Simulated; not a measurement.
## AlGaAs2: pressure against volume

AlGaAs2, R3m, a = 4.009 Å, c = 19.633 Å. The structure is a Materials Project entry; whether it is the stable form wasn't checked. The program: PBEsol, PAW, 420 eV, Γ-centred 12×12×12 mesh on 4 atoms, Gaussian smearing 0.02 eV; no spin polarisation. Shape and atoms are relaxed at each volume; pressure is positive in compression.

```
V (Å³/atom) P (GPa)
     21.401        ?
     22.084     2.29
     22.767    -0.02
     23.450    -1.97
     24.133    -3.62
```

**Question.** Take V0 = 22.767 Å³/atom, count pressures from its P0 = -0.02 GPa, fit the third-order Birch–Murnaghan form to the other rows, and predict the missing pressure.

**Answer.** With the Eulerian strain f = ½[(V0/V)^(2/3) − 1] and y = (P − P0)/[3f(1 + 2f)^(5/2)], the form is the line y = B0 + 1.5 B0 (B0′ − 4) f. Rows (f, y): 0.01026, 71.3; -0.00976, 70.0; -0.01905, 69.4. Means f = -0.006183, y = 70.233; Σ(Δf)² = 0.0004487, ΣΔfΔy = 0.02910; the slope is their ratio. y = 70.63 + 64.84 f GPa, so B0 = 70.6 GPa and B0′ = 4 + 2 × (64.84)/(3 × 70.63) = 4.61. At V = 21.401, f = 0.02106, y = 72.00 and P = 5.02 GPa. The run gave 5.00 GPa, so the fit is 0.02 GPa too high, a small miss on the scale of the series. The form still works here, 33 % of the fitted range beyond its end.

Wall-clock times with 4 atoms in the input, where recorded: PBEsol fixed-volume relaxation (7 runs), 50 s to 1.7 min each on one thread of Intel Xeon Platinum 8488C (Sapphire Rapids); PBEsol cell relaxation, 93 s on 2 threads of Intel Xeon at 2.7 GHz. The times give a sense of scale, and aren't a controlled comparison. The hosts were shared, so the times are rough. The program was a development build.
